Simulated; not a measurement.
**TaF3: single point with HSE06 form with a typed share of exact exchange**

Crystal: TaF3.

```
CELL_PARAMETERS angstrom
3.90120 0.00000 0.00000
0.00000 3.90120 0.00000
0.00000 0.00000 3.90120
ATOMIC_POSITIONS crystal
Ta 0.00000 0.00000 0.00000
F 0.00000 0.00000 0.50000
F 0.00000 0.50000 0.00000
F 0.50000 0.00000 0.00000
```

```
Program                 : unnamed code
Task                    : single point
Functional              : HSE06 form with a typed share of exact exchange
Potentials or basis     : built-in PAW
Cutoff                  : 420 eV (not typed: the program's choice for these potentials)
k mesh                  : 4 × 4 × 4
Occupations             : fermi-dirac, width 0.05 eV
Spin                    : no spin polarisation
Share of exact exchange : 0.35
```

The pressure is 20.9 GPa and the band gap on the k mesh is none (metal or under the smearing width).

Levels at points of the mesh, in eV from the Fermi level:
```tsv
k point	band 13	band 14	band 15	band 16	band 17	band 18	band 19	band 20
(0.00, 0.00, 0.00)	-12.11	-11.95	-11.95	-11.95	-1.80	-1.80	-1.80	-0.33
(0.00, 0.00, -0.50)	-12.72	-12.24	-11.99	-11.99	-1.70	0.28	0.28	2.57
(0.00, -0.50, -0.50)	-12.48	-12.48	-12.42	-11.40	0.41	0.41	1.73	4.17
(-0.50, -0.50, -0.50)	-14.30	-11.40	-11.40	-11.40	2.07	2.07	2.07	3.71
```

Run time: 16 s on 2 threads of Arm Neoverse V1, with other jobs on the host, peak memory 0.79 GiB.

Caveat: the k mesh is coarse (spacing up to 0.40 Å⁻¹), so the values aren't converged, least of all with exact exchange; the PAW data sets come from PBE, with cores solved anew for the run's functional, which leaves a small shift of forces and pressure; the thresholds are loose for stress. The run has no spin-orbit coupling, so splittings on Ta are missing.
